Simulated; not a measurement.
**Two inputs for BI3**

Cell: a structure deposited in the COD, atoms as given.

Space group P6_3/m (No. 176); a = 6.9909, c = 7.3642 Å, γ = 120.00°.

```
site  Wyckoff  site symmetry       x       y       z
   B       2c           -6..  0.3333  0.6667  0.2500
   I       6h            m..  0.0393  0.3570  0.2500
```

One atom of each set is listed.

Reference run. Method: Kohn–Sham DFT, PBE, plane waves and PAW, scalar-relativistic, 420 eV cutoff, Γ-centred 5×5×4 k-points, Fermi–Dirac smearing 0.02 eV.

Question: The input is changed as follows: `scf.mixing.algorithm`: not typed → anderson; `scf.mixing.beta`: not typed → 0.05; `scf.mixing.ndim`: not typed → 16; `basis.ecutwfc`: not typed → 300 eV. What happens to V_zz (10²¹ V/m²) and η?

Answer: 

```csv
site,V_zz reference,η reference,V_zz changed,η changed
B,2.00,0.00,1.96,0.00
I,69.3,0.51,69.4,0.51
```

The largest change of V_zz is on I, from 69.3 to 69.4. In per cent, |V_zz| changes by -2 on B, 0 on I (all sites that start above 0.5). SCF iterations: 7 and 12. New warnings: cutoff below recommended. In the changed run the cutoff of 300 eV lies below the one recommended for these PAW files, yet the gradients stay close to the reference.

On the reference run: Without spin–orbit coupling the gradients at and beside I can be off by some per cent, at some sites by more.

Of two timed runs behind this (inputs of 8 atoms), the shorter took 5.4 s of wall time and the longer 7.5 s, on 4 threads of Intel Xeon Platinum 8375C (Ice Lake). Launch command: `dft run input.yaml --threads 4 --pin off --max-ram 10240MiB --backend cpu --events-out ev --progress --plain --runs-dir out`. The hosts were shared, and the program was a development build.
